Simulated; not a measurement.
# RuP2 (P2Ru-type): zero-pressure volume and bulk modulus with BLYP + D3(BJ)

The task here is to estimate one member of a computed series from the others.

Program: an electronic-structure code. Level of theory: DFT BLYP + D3(BJ), scalar-relativistic, plane waves, PAW. These are calculated values, not measurements.

### The structure to begin with

The structure is orthorhombic, space group Pnnm (No. 58). The conventional cell has a = 5.113 Å, b = 5.888 Å, c = 2.875 Å, α = 90.00°, β = 90.00°, γ = 90.00°. P (site symmetry m) has 1 P at 2.23 Å and 3 Ru at 2.34 to 2.37 Å in its first shell of neighbours. Ru (site symmetry 2/m) has 6 P at 2.34 to 2.37 Å in its first shell of neighbours.

Coordinates:

```
CELL_PARAMETERS angstrom
5.11289 0.00000 0.00000
0.00000 5.88772 0.00000
0.00000 0.00000 2.87500
ATOMIC_POSITIONS crystal
P 0.16181 0.37247 0.00000
P 0.83819 0.62753 0.00000
P 0.66181 0.12753 0.50000
P 0.33819 0.87247 0.50000
Ru 0.00000 0.00000 0.00000
Ru 0.50000 0.50000 0.50000
```

An earlier run on this cell at PBE gave 3.87 GPa at 14.424 Å³/atom (6×4×8 mesh), mesh gap 0.49 eV. The cell is compressed at this level.

The first run:

File input.yaml:

```yaml
crystal:
  lattice:
    - [5.1128861041, 0.0, 0.0]
    - [0.0, 5.8877189725, 0.0]
    - [0.0, 0.0, 2.8749998341]
  atoms:
    - { symbol: P, position: [0.1618078398, 0.372470284, 0.0] }
    - { symbol: P, position: [0.8381921602, 0.627529716, 0.0] }
    - { symbol: P, position: [0.6618078398, 0.127529716, 0.5] }
    - { symbol: P, position: [0.3381921602, 0.872470284, 0.5] }
    - { symbol: Ru, position: [0.0, 0.0, 0.0] }
    - { symbol: Ru, position: [0.5, 0.5, 0.5] }
basis:
  ecutwfc: 420
  ecutrho_ratio: 4
kpoints:
  mp_grid: { grid: [6, 4, 8] }
hamiltonian:
  xc: blyp
  dispersion: d3bj
scf:
  occupations: { method: gaussian, width: 0.05 }
output:
  forces: true
  stress: true
  eigenvalues: true
relax:
  f_tol: 0.02
  max_steps: 40
  cell: { stress_tol: 0.2, fix: [volume] }
```

The run is started by

```console
dft run input.yaml --threads 4 --pin off --max-ram 8192MiB --backend cpu --events-out ev --progress --plain --runs-dir out
```

Steps of the session up to this table: At the given cell; Stepping to 14.559 Å³/atom; Stepping to 14.532 Å³/atom; Volume × 0.98 of the new zero; Volume × 1.02 of the new zero; Volume × 0.96 of the new zero; Volume × 1.04 of the new zero.

One of the session's tables, all rows but one given; the rest of the session is left out.

It belongs to the step «Energy and pressure against volume». 

| volume (Å³/atom) | energy (meV/atom) | pressure (GPa) |
| --- | --- | --- |
| 13.951 | 14.59 | 8.36 |
| 14.241 | 3.51 | 3.95 |
| 14.532 | 0.00 | 0.02 |
| 14.822 | ? | ? |
| 15.113 | 12.57 | -6.68 |

Q: Estimate the row for volume (Å³/atom) = 14.822 from the others.

Worked estimate for «energy (meV/atom)». A straight line through the neighbours (14.532, 0.00) and (15.113, 12.57) gives 0.00 + (12.57 − 0.00) × (14.822 − 14.532) / (15.113 − 14.532) = 6.27; a parabola fitted to 3 rows on both sides gives 3.01.

The run gave: energy (meV/atom): 3.26; pressure (GPa): -3.53. In «energy (meV/atom)» the line misses by +3.01 and the parabola by -0.25.

Run times: 8 of the runs behind this (inputs of 6 atoms) took 6.5 to 14 s of wall time each (median 12 s), on 4 threads of Arm Neoverse V1. Among them: PBE fixed-volume relaxation, 8.5 s. The hosts were shared, so the times are rough. The program was a development build.
